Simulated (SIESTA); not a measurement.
Crystal: GaAs.

```
CELL_PARAMETERS angstrom
3.99359 0.00000 0.00000
-1.99680 3.45855 0.00000
0.00000 0.00000 6.58611
ATOMIC_POSITIONS crystal
As 0.66667 0.33333 0.87402
As 0.33333 0.66667 0.37402
Ga 0.66667 0.33333 0.49998
Ga 0.33333 0.66667 0.99998
```

Measurements of this composition are mostly on another form, of space group No. 216.

Base run:

```yaml
Program: SIESTA 5.4.2
Functional: RPBE
Potentials_or_basis: PseudoDojo 0.4 standard (PBE files)
Basis: DZP (energy shift 0.002 Ry; radii capped at 9.5 bohr)
Grid_cutoff: 800 Ry
Energy_shift: 0.002 Ry
k_mesh: 8 × 8 × 4
Occupations: fermi-dirac, width 0.05 eV
Spin: no spin polarisation
```

Its results: band gap on the k mesh 0.61 eV, direct; pressure 7.3 GPa; largest force 0.034 eV/Å.

The run is repeated on the same cell with these changes: functional from RPBE to LDA; potentials or basis from PseudoDojo 0.4 standard (PBE files) to PseudoDojo 0.4 standard (LDA files). What comes out?

Band gap on the k mesh 0.22 eV, direct; pressure -0.4 GPa; largest force 0.016 eV/Å.

Caveats: semicore shells carry a single zeta, which can move pressures by several GPa and volumes by a few percent; the basis of atomic orbitals isn't converged, which shifts pressures, moduli and gaps; the potentials were made for another functional, which shifts forces and pressure (some runs).

Wall times with 4 atoms in the input: LDA band structure, 2.4 min; RPBE band structure, 2.5 min. They ran on one thread of Arm Neoverse V1. Launch command of the longer: `siesta < GaAs.fdf > GaAs.out 2>&1`. The times give a sense of scale, and aren't a controlled comparison. The hosts were shared with other jobs, which can slow a run.
